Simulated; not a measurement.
Computed with DFT PBE, scalar-relativistic, plane waves, PAW.

Structure of K$_{2}$Au$_{3}$:

```
CELL_PARAMETERS angstrom
-2.48157 2.78055 5.12082
2.48157 -2.78055 5.12082
2.48157 2.78055 -5.12082
ATOMIC_POSITIONS crystal
K 0.69422 0.19422 0.50000
K 0.30578 0.80578 0.50000
Au 0.00000 0.00000 0.00000
Au 0.25367 0.50000 0.75367
Au 0.74633 0.50000 0.24633
```

Settings: cutoff 420 eV, Γ-centred mesh 10×10×10 on the computed 5-atom cell, Gaussian smearing of 0.10 eV; no spin polarisation.

Levels along Γ–X–F2 | Σ0–Γ–Y0 | U0–X | Γ–R–W–S–Γ–T–W, in eV from the Fermi level, sorted by energy at each point. Points in fractions of the primitive reciprocal vectors: Γ (0.000 0.000 0.000), X (0.500 0.500 -0.500), F2 (0.309 0.691 -0.309), Σ0 (-0.309 0.309 0.309), Y0 (0.324 -0.324 0.324), U0 (0.676 0.324 -0.324), R (0.000 0.500 0.000), W (0.250 0.250 0.250), S (0.500 0.000 0.000), T (0.000 0.000 0.500).
```
point k (1/Å, with 2π) band 34  band 35  band 36  band 37  band 38  band 39  band 40
    Γ             0.000    -2.73    -2.57    -2.14     0.45     1.20     1.25     1.45
    -             0.088    -2.73    -2.57    -2.14     0.40     1.01     1.27     1.46
    -             0.175    -2.73    -2.57    -2.14     0.24     0.60     1.31     1.48
    -             0.263    -2.73    -2.57    -2.14    -0.07     0.25     1.37     1.50
    -             0.351    -2.73    -2.57    -2.14    -0.49     0.07     1.45     1.53
    -             0.438    -2.73    -2.56    -2.14    -0.89    -0.05     1.51     1.56
    -             0.526    -2.73    -2.56    -2.14    -1.16    -0.12     1.56     1.58
    X             0.614    -2.73    -2.56    -2.13    -1.26    -0.14     1.58     1.59
    -             0.683    -2.75    -2.56    -2.13    -1.21    -0.19     1.46     1.59
    -             0.752    -2.83    -2.56    -2.11    -1.08    -0.34     1.23     1.61
    -             0.821    -2.93    -2.57    -2.07    -0.89    -0.63     1.06     1.63
    -             0.890    -2.89    -2.57    -2.01    -1.02    -0.65     0.98     1.67
    -             0.959    -2.80    -2.58    -1.91    -1.45    -0.37     0.99     1.73
    -             1.029    -2.73    -2.58    -1.84    -1.79    -0.07     1.05     1.81
   F2             1.098    -2.69    -2.59    -2.14    -1.67     0.24     1.13     1.91
   Σ0             1.098    -2.69    -2.59    -2.14    -1.67     0.24     1.13     1.91
    -             1.210    -2.66    -2.60    -2.34    -1.55     0.76     1.29     2.05
    -             1.321    -2.67    -2.60    -2.27    -1.58     1.25     1.43     1.92
    -             1.433    -2.71    -2.59    -1.93    -1.74     1.51     1.64     1.71
    -             1.544    -2.82    -2.58    -1.94    -1.31     1.52     1.57     1.68
    -             1.656    -2.87    -2.58    -2.07    -0.58     1.44     1.47     1.50
    -             1.768    -2.77    -2.57    -2.13     0.10     1.26     1.36     1.46
    Γ             1.879    -2.73    -2.57    -2.14     0.45     1.20     1.25     1.45
    -             1.984    -2.72    -2.64    -2.22    -0.09     1.26     1.35     1.94
    -             2.088    -2.81    -2.69    -2.44    -0.94     1.43     1.60     2.12
    -             2.193    -3.05    -2.73    -2.67    -1.75     1.61     1.90     1.93
    -             2.297    -3.09    -3.01    -2.65    -2.41     1.32     2.08     2.26
    -             2.402    -3.21    -3.10    -2.78    -2.63     0.84     2.43     2.50
    -             2.506    -3.17    -3.12    -2.77    -2.64     0.34     2.57     2.81
   Y0             2.611    -3.15    -2.94    -2.65    -2.40    -0.14     2.43     2.65
   U0             2.611    -3.15    -2.94    -2.65    -2.40    -0.14     2.43     2.65
    -             2.668    -3.16    -2.79    -2.66    -2.08    -0.38     2.29     2.48
    -             2.725    -3.06    -2.68    -2.63    -1.70    -0.60     2.12     2.32
    -             2.782    -2.92    -2.69    -2.47    -1.30    -0.81     1.96     2.15
    -             2.839    -2.78    -2.71    -2.34    -0.99    -0.90     1.81     1.98
    -             2.896    -2.72    -2.67    -2.23    -1.13    -0.53     1.68     1.80
    -             2.952    -2.72    -2.59    -2.16    -1.23    -0.25     1.60     1.65
    X             3.009    -2.73    -2.56    -2.13    -1.26    -0.14     1.58     1.59
    Γ             3.009    -2.73    -2.57    -2.14     0.45     1.20     1.25     1.45
    -             3.110    -2.75    -2.57    -2.13     0.20     1.16     1.35     1.46
    -             3.210    -2.83    -2.58    -2.10    -0.32     1.09     1.49     1.50
    -             3.311    -2.92    -2.58    -2.02    -0.92     1.06     1.54     1.57
    -             3.411    -2.78    -2.58    -1.89    -1.50     1.09     1.58     1.63
    -             3.512    -2.71    -2.59    -1.99    -1.73     1.18     1.56     1.76
    -             3.612    -2.67    -2.60    -2.28    -1.59     1.29     1.55     1.93
    R             3.713    -2.66    -2.60    -2.36    -1.54     1.33     1.59     1.83
    -             3.793    -2.80    -2.62    -2.23    -1.57     0.94     1.56     1.83
    -             3.874    -2.84    -2.67    -2.01    -1.68     0.28     1.44     1.90
    -             3.955    -2.86    -2.74    -1.89    -1.78    -0.33     1.22     2.02
    -             4.035    -2.89    -2.82    -2.26    -1.57    -0.77     0.95     2.17
    -             4.116    -2.91    -2.87    -2.76    -1.38    -1.02     0.68     2.27
    -             4.197    -3.21    -2.93    -2.91    -1.24    -1.14     0.49     2.35
    W             4.278    -3.23    -2.93    -2.92    -1.19    -1.17     0.41     2.38
    -             4.368    -3.12    -2.95    -2.90    -1.37    -1.07     0.63     2.33
    -             4.458    -3.01    -2.99    -2.86    -1.77    -0.74     1.08     2.17
    -             4.549    -3.08    -2.91    -2.80    -2.21    -0.22     1.43     2.01
    -             4.639    -3.17    -2.87    -2.74    -2.62     0.43     1.43     1.84
    -             4.730    -3.13    -2.95    -2.84    -2.69     1.17     1.32     1.72
    -             4.820    -3.16    -3.12    -2.83    -2.65     1.24     1.61     1.99
    S             4.911    -3.22    -3.11    -2.83    -2.63     1.21     1.59     2.56
    -             5.002    -3.15    -3.11    -2.71    -2.64     1.18     1.66     2.48
    -             5.094    -3.11    -2.97    -2.65    -2.37     1.13     1.81     2.28
    -             5.186    -3.07    -2.75    -2.67    -1.85     1.11     1.97     2.01
    -             5.278    -2.88    -2.69    -2.53    -1.23     1.12     1.73     2.09
    -             5.370    -2.72    -2.71    -2.33    -0.57     1.15     1.49     2.10
    -             5.462    -2.72    -2.61    -2.19     0.08     1.18     1.32     1.78
    Γ             5.553    -2.73    -2.57    -2.14     0.45     1.20     1.25     1.45
    -             5.675    -2.75    -2.61    -2.18    -0.02     1.10     1.28     1.97
    -             5.796    -2.84    -2.67    -2.28    -0.68     0.61     1.50     2.18
    -             5.917    -3.00    -2.72    -2.36    -1.23     0.07     1.82     2.08
    -             6.038    -3.02    -2.78    -2.47    -1.56    -0.44     1.97     2.19
    -             6.160    -2.98    -2.84    -2.82    -1.51    -0.85     1.48     1.91
    -             6.281    -3.11    -2.94    -2.89    -1.29    -1.10     0.86     1.89
    T             6.402    -3.23    -2.94    -2.92    -1.19    -1.17     0.61     1.89
    -             6.446    -3.23    -2.94    -2.92    -1.19    -1.17     0.59     1.90
    -             6.489    -3.23    -2.94    -2.92    -1.19    -1.17     0.56     1.94
    -             6.533    -3.23    -2.94    -2.92    -1.19    -1.17     0.52     1.99
    -             6.577    -3.23    -2.93    -2.92    -1.19    -1.17     0.48     2.08
    -             6.621    -3.23    -2.93    -2.92    -1.19    -1.17     0.44     2.18
    -             6.665    -3.23    -2.93    -2.92    -1.19    -1.17     0.42     2.29
    W             6.709    -3.23    -2.93    -2.92    -1.19    -1.17     0.41     2.38
```

Spin-orbit coupling is left out, which matters for the bands of heavy elements.

Cost: 1 run of about 4.7 core-minutes, on Arm Neoverse V1 (shared hosts).